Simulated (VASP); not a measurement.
# Settings for MgF₂: self-consistent run

MgF₂, P1 (no. 1), 24 atoms in the cell. PBEsol; PAW potentials Mg, F (PBE set). VASP 6.6.1.

Wanted: energy within 10 meV/atom; forces within 0.05 eV/Å.

What the run is for: forces in a large cell; Cell repeated: 2 × 2 × 1.

POSCAR:
```
MgF2
1.0
    9.2500000000      0.0000000000      0.0000000000
    0.0000000000      9.2500000000      0.0000000000
    0.0000000000      0.0000000000      3.0520000000
Mg F
8 16
Direct
    0.2535660000      0.2505010000      0.4872420000
    0.2501520000      0.7537740000      0.4999700000
    0.7498540000      0.2456580000      0.5001190000
    0.7533980000      0.7469140000      0.4979480000
   -0.0004750000      0.0001320000     -0.0020080000
   -0.0005240000      0.4967840000      0.0023530000
    0.5029270000      0.0024910000     -0.0126490000
    0.5027130000      0.5016090000      0.0073830000
    0.4001120000      0.0966990000      0.4971660000
    0.4034830000      0.6015280000      0.5068750000
    0.9028600000      0.0918910000      0.4948470000
    0.8985080000      0.5985970000      0.5151730000
    0.3491870000      0.3498500000     -0.0004910000
    0.3521180000      0.8486860000      0.0057840000
    0.8437390000      0.3483140000      0.0018090000
    0.8459260000      0.8499370000     -0.0015050000
    0.0992200000      0.4042840000      0.4965510000
    0.0953630000      0.8982530000      0.4989750000
    0.6013720000      0.4078000000      0.5062100000
    0.5996700000      0.8988770000      0.4923340000
    0.1550360000      0.1500620000     -0.0114620000
    0.1495060000      0.6524830000     -0.0150520000
    0.6558910000      0.1500630000      0.0005680000
    0.6530720000      0.6465100000     -0.0007030000
```

The series start from Plane-wave cutoff (eV): 460; Projection operators (LREAL): False; Precision mode (PREC): Normal; Parallel layout: defaults; Bands a block (NSIM): NSIM=4; Electronic threshold (eV): 1e-5. Each series keeps the choices made before it, and each single choice may use up half of a tolerance.

## Plane-wave cutoff (eV)

| Plane-wave cutoff (eV) | Energy less reference (meV/atom) | Forces, largest deviation (eV/Å) | SCF iterations | Time (s) |
|---|---|---|---|---|
| 360 | -26 | 0.035 | 14 | 10 |
| 400 | -11 | 0.029 | 15 | 12 |
| 460 | 1 | 0.008 | 15 | 14 |
| 520 | 4 | 0.005 | 15 | 18 |
| 640 | 1 | 0.003 | 15 | 23 |
| 800 (reference) | 0 | 0.000 | 15 | 36 |

Chosen: 460, the loosest value from which every tighter one stays within half of the tolerance.

## Projection operators (LREAL)

| Projection operators (LREAL) | Energy less reference (meV/atom) | Forces, largest deviation (eV/Å) | SCF iterations | Time (s) |
|---|---|---|---|---|
| False | 0 | 0.000 | 15 | 14 |
| Auto, ROPT -0.0001 | 0 | 0.001 | 15 | 13 |
| Auto, ROPT -0.00025 | 0 | 0.003 | 15 | 13 |
| Auto, ROPT -0.0005 | 0 | 0.010 | 15 | 12 |
| Auto, ROPT -0.001 | -1 | 0.023 | 15 | 11 |
| Auto, ROPT -0.002 | 1 | 0.090 | 15 | 11 |

Chosen: False; no other choice that stays within half of the tolerance saves 30 % of the time.

## Precision mode (PREC)

| Precision mode (PREC) | Energy less reference (meV/atom) | Forces, largest deviation (eV/Å) | SCF iterations | Time (s) |
|---|---|---|---|---|
| SingleN | -8 | 0.071 | 15 | 15 |
| Normal | 0 | 0.006 | 15 | 14 |
| Accurate (reference) | 0 | 0.000 | 15 | 20 |

Chosen: Normal.

## Parallel layout

| Parallel layout | Energy less reference (meV/atom) | Forces, largest deviation (eV/Å) | SCF iterations | Time (s) |
|---|---|---|---|---|
| defaults | 0 | 0.000 | 15 | 14 |
| NCORE=2 | 0 | 0.000 | 15 | 15 |
| NCORE=4 | 0 | 0.000 | 15 | 14 |
| NCORE=8 | 0 | 0.000 | 15 | 14 |
| KPAR=2 | 0 | 0.000 | 15 | 14 |
| KPAR=2 NCORE=2 | 0 | 0.000 | 15 | 12 |
| KPAR=4 | 0 | 0.000 | 15 | 13 |
| KPAR=4 NCORE=2 | 0 | 0.000 | 15 | 12 |
| KPAR=8 | 0 | 0.000 | 15 | 18 |
| NPAR=2 | 0 | 0.000 | 15 | 14 |

Chosen: defaults.

## Bands a block (NSIM)

| Bands a block (NSIM) | Energy less reference (meV/atom) | Forces, largest deviation (eV/Å) | SCF iterations | Time (s) |
|---|---|---|---|---|
| NSIM=4 | 0 | 0.000 | 15 | 14 |
| NSIM=1 | 0 | 0.000 | 15 | 15 |
| NSIM=2 | 0 | 0.000 | 15 | 14 |
| NSIM=8 | 0 | 0.001 | 14 | 14 |
| NSIM=16 | 0 | 0.001 | 14 | 16 |

Chosen: NSIM=4.

## Electronic threshold (eV)

| Electronic threshold (eV) | Energy less reference (meV/atom) | Forces, largest deviation (eV/Å) | SCF iterations | Time (s) |
|---|---|---|---|---|
| 0.001 | 0 | 0.014 | 11 | 11 |
| 0.0001 | 0 | 0.007 | 12 | 12 |
| 1e-5 | 0 | 0.000 | 15 | 14 |
| 1e-6 | 0 | 0.000 | 16 | 16 |
| 1e-7 (reference) | 0 | 0.000 | 18 | 17 |

Chosen: 0.001.

## All choices together

| Input | Energy less reference (meV/atom) | Forces, largest deviation (eV/Å) | Time (s) |
|---|---|---|---|
| the program's defaults (naive) | -11 | 0.030 | 9.0 |
| chosen settings | 1 | 0.019 | 11 |
| reference settings throughout | 0 | 0.000 | 59 |

The tolerance is met.

## The input

INCAR:
```
GGA = PS ; ISMEAR = 0
SIGMA = 0.03 ; LWAVE = F
LCHARG = F ; ISIF = 2
ISYM = 0 ; PREC = Normal
LASPH = T ; LREAL = F
ALGO = Normal ; EDIFF = 0.001
NELM = 120 ; GGA_COMPAT = F
ENCUT = 460 ; EFERMI = MIDGAP
NSIM = 4
```

KPOINTS:
```
k-points
0
Gamma
  2 2 4
```

Commands:
```
cat potpaw_PBE.64/Mg/POTCAR potpaw_PBE.64/F/POTCAR > POTCAR
mpirun -np 8 vasp_std > vasp.out
```

Limits: Only the k mesh 2 × 2 × 4 was run, so its error is untested.

The chosen input took VASP 6.6.1 11 s on 8 cores (Intel Xeon 6975P-C (Granite Rapids)), a shared host.

## An input that fails: Gamma-only program on a mesh of k points

VASP's message: You are using the Gamma-point-only version with more than one k-point or some other non-Gamma k-point.

k mesh: 2 × 2 × 4 becomes 2 × 2 × 2.

Changes against the starting input:
```
- NELM = 120
+ NELM = 90
- vasp_std
+ vasp_gam
(KPOINTS)
-k-points
+Automatic mesh
-  2 2 4
+  2 2 2
+  0 0 0
```
